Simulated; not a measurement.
LuTe across functionals

```yaml
crystal:
  lattice:
    - [0.00000, 3.00691, 3.00691]
    - [3.00691, 0.00000, 3.00691]
    - [3.00691, 3.00691, 0.00000]
  atoms:
    - { symbol: Lu, position: [0.00000, 0.00000, 0.00000] }
    - { symbol: Te, position: [0.50000, 0.50000, 0.50000] }
```

Atoms are numbered in the order listed.

Structure from Materials Project entry mp-1254 (possibly hypothetical), not relaxed further.

Spin–orbit coupling is left out, though it moves levels of the heavy atoms by tenths of an eV or more.

One fixed cell is solved with several functionals by all-electron LAPW, scalar-relativistically. A positive pressure means that the functional wants a larger cell.

Settings: a Γ-centred 12×12×12 k mesh, Fermi–Dirac smearing of 0.08 eV, basis error target 1 meV/atom, no spin polarisation.

Q: One of the runs gave P (GPa) = -2.09, lowest level at Γ above −25 eV, from the valence-band top or, without a gap, the Fermi level (eV) = -13.78. Which setting was it?
A. PBE
B. PBEsol
C. r²SCAN
D. LDA

A: B. The full set:
```tsv
setting	P (GPa)	lowest level at Γ above −25 eV, from the valence-band top or, without a gap, the Fermi level (eV)
r²SCAN	0.22	-14.55
LDA	-4.24	-13.79
PBEsol	-2.09	-13.78
PBE	1.13	-13.79
```

Time and hardware: 4 timed runs behind this (inputs of 2 atoms) took 25 to 51 s of wall time each, on one thread of Arm Neoverse V1 or Arm Neoverse V2. Launch command: `dft run input.yaml --threads 1 --pin off --max-ram 2048MiB --backend cpu --events-out ev --progress --plain --runs-dir out`. The hosts were shared with other jobs. The program was a development build.
